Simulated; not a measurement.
Input and command of a plane-wave DFT calculation:

```yaml
crystal:
  lattice:
    - [5.6664073074, 0.0, 0.0]
    - [0.0, -5.6664073074, 0.0]
    - [0.0, 0.0, -5.6664073074]
  atoms:
    - { symbol: Ga, position: [0.0, 0.0, 0.0] }
    - { symbol: Ga, position: [0.5, 0.5, 0.0] }
    - { symbol: Ga, position: [0.5, 0.0, 0.5] }
    - { symbol: Ga, position: [0.0, 0.5, 0.5] }
    - { symbol: As, position: [0.75, 0.75, 0.7711774399] }
    - { symbol: As, position: [0.25, 0.25, 0.75] }
    - { symbol: As, position: [0.25, 0.75, 0.25] }
    - { symbol: As, position: [0.75, 0.25, 0.25] }
basis:
  ecutwfc: 500
kpoints:
  mp_grid: { grid: [6, 6, 6] }
hamiltonian:
  xc: r2scan
scf:
  occupations: { method: gaussian, width: 0.05 }
output:
  forces: true
  stress: true
  eigenvalues: true
```

```bash
dft run input.yaml --threads 1 --pin off --max-ram 2560MiB --backend cpu --events-out ev --progress --plain --runs-dir out
```

Processor: Arm Neoverse V1, 1 thread, on a host shared with other jobs.

Problem. Estimate time, memory and problem size.

Solution. About 2.7 min on 1 thread of Arm Neoverse V1, on a shared host, peak memory 1 GiB. It solves 68 bands at 52 k points (the mesh reduced by symmetry) with about 4625 plane waves, in 9 SCF iterations.
